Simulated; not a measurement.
Bulk crystal (Ta2C) after relaxation:

```
Ta C
1.0
     3.12161    0.00000    0.00000
    -1.56081    2.70339    0.00000
     0.00000    0.00000    4.96161
Ta C
2 1
Cartesian
  0.0000 1.8023 1.2547
  1.5608 0.9011 3.7069
  0.0000 0.0000 0.0000
```

Miller indices refer to the conventional cell of P-3m1 (No. 164), a = 3.122 Å, b = 3.122 Å, c = 4.962 Å, α = 90.00°, β = 90.00°, γ = 120.00°.

Consider the (012) slab of 18 planes, 10.7 Å thick with 15 Å of vacuum as cut; outer planes C (top) and Ta (bottom), all atoms relaxed.

Level of theory: DFT PBE, scalar-relativistic, plane waves, PAW. Cutoff 420 eV; k points 11×5×1 on the computed 18-atom cell (Γ-centred); Gaussian smearing, width 0.10 eV; no spin polarisation. The cell repeats along c with a dipole correction in the vacuum.

The slab's inner planes relax by over 3 % too, so it holds no bulk-like region.

Q: Give the surface energy (mean of both faces).

A: 3.49 J/m².

Q: Estimate the work function.

A: 4.69 eV (top), 3.73 eV (bottom).

Q: Predict the dipole of the slab along +c, per cell.

A: -0.12 e·Å.

Q: The top two planes lie 0.315 Å apart in the bulk. How does relaxation change this?

A: The spacing becomes 0.268 Å (-15.0 %).

With no bulk-like middle, the error of these values can't be bounded. The cut goes through a narrower spacing than the widest between these planes, so another termination is probably cheaper.

Spin-orbit coupling is left out, which matters for the bands of heavy elements.

γ = (E_slab − N·E_bulk)/2A = 9.989 eV / (2 × 22.91 Å²) = 218.0 meV/Å² = 3.49 J/m², with N = 18 atoms. The cut crosses 5 bonds a cell (neighbours within 10 % of the shortest distances), so each costs 2.00 eV on this count. The faces differ by 0.96 eV because the slab carries a dipole: a dipole layer of p per area A shifts the vacuum level by e·p/(ε0·A) = 180.95 V·Å × 0.1212 e·Å / 22.91 Å² = 0.96 eV.

Wall-clock times, where recorded: PBE cell relaxation (3 atoms), 7.4 s; PBE single point (2 runs, 3 to 18 atoms), 2.9 to 34 s each; PBE relaxation (18 atoms), 3 min. They ran on 8 threads of Arm Neoverse V1. Launch command: `dft run input.yaml --threads 8 --pin off --max-ram 15360MiB --backend cpu --events-out ev --progress --plain --runs-dir out`. The times give a sense of scale, and aren't a controlled comparison. The hosts were shared, so the times are rough. The program was a development build.
